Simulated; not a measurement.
## Al on a La site in LaCoSi

Level of theory: PBEsol, collinear spin, scalar-relativistic; plane waves to 420 eV (PAW set soft_2), k-mesh 3×3×3.

The relaxed host crystal (no gap at this level of theory):

```cif
data_structure
_symmetry_space_group_name_H-M 'P 1'
_symmetry_Int_Tables_number 1
_cell_length_a 3.9846
_cell_length_b 3.9846
_cell_length_c 7.2050
_cell_angle_alpha 90.000
_cell_angle_beta 90.000
_cell_angle_gamma 90.000
_cell_volume 114.39
loop_
_atom_site_label
_atom_site_type_symbol
_atom_site_fract_x
_atom_site_fract_y
_atom_site_fract_z
_atom_site_occupancy
Co1 Co 0.00000 0.00000 0.00000 1
Co2 Co 0.50000 0.50000 0.00000 1
La1 La 0.00000 0.50000 0.31458 1
La2 La 0.50000 0.00000 0.68542 1
Si1 Si 0.00000 0.50000 0.83964 1
Si2 Si 0.50000 0.00000 0.16036 1
```

Supercell of 24 atoms, rows of the matrix [[2,0,0],[0,2,0],[-1,-1,1]] times the cell vectors; Al on a La site at (0.000, 0.500, 0.315) in fractions of the cell above. Atoms are relaxed at the host's cell. The cell loses 1 of its 8 La, so this is a heavily doped crystal.

Nearest atoms to the Al atom: in the perfect crystal Co 3.02 Å, Co 3.02 Å, Co 3.02 Å, Co 3.02 Å, Si 3.03 Å, Si 3.03 Å, Si 3.03 Å, Si 3.03 Å; relaxed Co 2.56 Å, Co 2.56 Å, Co 2.56 Å, Co 2.56 Å, Si 2.81 Å, Si 2.81 Å, Si 2.81 Å, Si 2.81 Å.

| charge | moment of the cell (μB) | moment on Al (μB) | gap of the cell on the mesh (eV) |
| --- | --- | --- | --- |
| 0 | 2.19 | 0.00 | 0.00 |

Formation energy of the neutral defect: 1.40 eV, taking atoms from and to the elements' standard states (no corrections for gases), so it belongs to those chemical potentials alone.

Relaxed cell at charge 0:

```
LaCoSi Al_La charge 0
1.0
     7.9691    0.0000    0.0000
     0.0000    7.9691    0.0000
    -3.9846   -3.9846    7.2050
Co Al La Si
8 1 7 8
Direct
  0.0042 0.4989 0.0085
  0.0042 0.0096 0.0085
  0.5004 0.4954 0.0009
  0.5004 0.0054 0.0009
  0.2554 0.2504 0.0009
  0.2596 0.7542 0.0085
  0.7454 0.2504 0.0009
  0.7489 0.7542 0.0085
  0.6159 0.3659 0.2318
  0.6613 0.9113 0.3225
  0.1613 0.4113 0.3225
  0.1604 0.9104 0.3209
  0.5972 0.8319 0.6792
  0.5972 0.3472 0.6792
  0.0819 0.8319 0.6792
  0.0819 0.3472 0.6792
  0.4209 0.6709 0.8418
  0.4122 0.1622 0.8244
  0.9335 0.6835 0.8671
  0.9209 0.1709 0.8418
  0.3379 0.0879 0.1683
  0.3379 0.5804 0.1683
  0.8304 0.0879 0.1683
  0.8304 0.5804 0.1683
```

Caveats: small supercell, so energies and levels can be off by tenths of an eV; the atoms kept the symmetry of the start, so a distorted state could lie lower.

Wall times, where recorded: PBEsol single point (24 atoms), 23 s; PBEsol cell relaxation (6 atoms), 52 s; PBEsol relaxation (24 atoms), 3.2 min. They ran on 8 threads of Arm Neoverse V2. Launch command: `dft run input.yaml --threads 8 --pin off --max-ram 14336MiB --backend cpu --events-out ev --progress --plain --runs-dir out`. This isn't a like-for-like benchmark. The machines were shared, and the program was a development build.
